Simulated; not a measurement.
Take a crystal in which Rh has been replaced by Ru on all its sites, with the cell rescaled by a rough guess (in some cases also distorted within its space group) and nothing relaxed:

```
Pd Ru
1.0
     1.33581    0.77123    4.35379
    -1.33581    0.77123    4.35379
     0.00000   -1.54247    4.35379
Pd Ru
1 1
Direct
  0.00000 0.00000 0.00000
  0.50000 0.50000 0.50000
```

Level of theory: DFT PBE, scalar-relativistic, plane waves, PAW.

Cutoff 420 eV; k points 18×18×18 on the computed 2-atom cell (Γ-centred); Gaussian smearing, width 0.10 eV; no spin polarisation.

Question: What pressure does the cell carry?

Answer: The pressure is 20.5 GPa (positive in compression), so the cell would expand.

Question: Is it a metal on this mesh?

Answer: Yes, a band crosses the Fermi level.

Question: What is its energy against the elements in their standard states?

Answer: +0.287 eV/atom at this unrelaxed geometry, with the elements in the same functional.

Run times: 3 timed runs behind this took 4.8 to 20 s of wall time each, on 1 to 4 threads (processor not recorded). Of these: PBE single point, 20 s on one thread. The program was a development build.
